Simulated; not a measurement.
**BaMn2Sb2: equation of state with PBE**

BaMn2Sb2:

```
CELL_PARAMETERS angstrom
-2.26515 2.26515 6.47191
2.26515 -2.26515 6.47191
2.26515 2.26515 -6.47191
ATOMIC_POSITIONS crystal
Ba 0.00000 0.00000 0.00000
Sb 0.36377 0.36377 0.00000
Sb 0.63623 0.63623 0.00000
Mn 0.25000 0.75000 0.50000
Mn 0.75000 0.25000 0.50000
```

The cell is a database's computed one.

- Program: an electronic-structure code
- Task: equation of state
- Functional: PBE
- Potentials or basis: all-electron LAPW, scalar-relativistic
- Basis error allowed: 0.001 eV/atom
- k mesh: 8 × 8 × 8
- Occupations: fermi-dirac, width 0.05 eV
- Spin: collinear spin, ferromagnetic start
- Starting moments: [0.0, 0.0, 0.0, 4.0, 4.0] μB

* Equilibrium volume: 26.69 Å³/atom
* Bulk modulus at fixed shape and positions: 39 GPa
* Pressure derivative of the bulk modulus: 2.8 (rough: it moves with the points fitted)

Energy against volume, from the lowest point:
```tsv
volume (Å³/atom)	energy (meV/atom)
24.972	14.49
25.503	6.64
26.034	1.92
26.565	0.00
27.097	0.66
27.628	3.76
28.159	9.17
```

All runs of the series together: 9.6 min on 4 threads of Arm Neoverse V2, with other jobs on the host.

Caveat: the fit is doubtful: noisy points or a state that changes with volume; the magnetic or orbital state may not be the lowest; the cell was scaled at fixed shape and fractional positions, which overstates the stiffness of a crystal with free parameters, most of all of layers and chains. Spin-orbit coupling is left out, which matters for the levels of Ba, Sb.
